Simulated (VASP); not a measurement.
Wanted: the native input for a VASP 6.6.1 run.

```yaml
Task: single point
Functional: PBE
Potentials_or_basis: VASP PAW PBE potentials, release 64 (Co, As)
Cutoff: 520 eV
k_mesh: 6 × 6 × 6
Occupations: fermi-dirac, width 0.1 eV
Spin: no spin polarisation
Dipole_correction: no
Further_INCAR_settings: LREAL = Auto; ALGO = Fast; EDIFF = 1e-07; NBANDS = 62
```

The structure of CoAs3 lies in POSCAR:

```
CoAs3
1.0
   -4.1380100000      4.1380100000      4.1380100000
    4.1380100000     -4.1380100000      4.1380100000
    4.1380100000      4.1380100000     -4.1380100000
Co As
4 12
Direct
    0.5000000000      0.5000000000      0.5000000000
    0.0000000000      0.0000000000      0.5000000000
    0.5000000000      0.0000000000      0.0000000000
    0.0000000000      0.5000000000      0.0000000000
    0.4934000000      0.1503000000      0.3431000000
    0.8072000000      0.1503000000      0.6569000000
    0.5066000000      0.8497000000      0.6569000000
    0.1928000000      0.8497000000      0.3431000000
    0.3431000000      0.4934000000      0.1503000000
    0.6569000000      0.8072000000      0.1503000000
    0.6569000000      0.5066000000      0.8497000000
    0.3431000000      0.1928000000      0.8497000000
    0.1503000000      0.3431000000      0.4934000000
    0.1503000000      0.6569000000      0.8072000000
    0.8497000000      0.6569000000      0.5066000000
    0.8497000000      0.3431000000      0.1928000000
```

The input as run:

INCAR

```
SYSTEM = CoAs3
ALGO = Fast
EDIFF = 1E-7
ENCUT = 520
GGA = PE
ISIF = 2
ISMEAR = -1
LASPH = .True.
LCHARG = .False.
LREAL = Auto
LWAVE = .False.
NBANDS = 62
NELM = 100
PREC = Accurate
SIGMA = 0.1
```

KPOINTS

```
k-points
0
Gamma
  6 6 6
  0 0 0
```

Potentials or basis: VASP PAW PBE potentials, release 64 (Co, As).

Launch:

```console
$ cat potpaw_PBE.64/Co/POTCAR potpaw_PBE.64/As/POTCAR > POTCAR
$ mpirun -np 1 vasp_std > vasp.out
```

Results of the run:

```json
{
 "Pressure": "-0.1 GPa",
 "Largest force": "0.308 eV/Å",
 "Band gap on the k mesh": "none (metal or under the smearing width)"
}
```

It took 7.2 min on 1 thread of Intel(R) Xeon(R) 6975P-C (Granite Rapids), with other jobs on the host, peak memory 0.5 GiB.
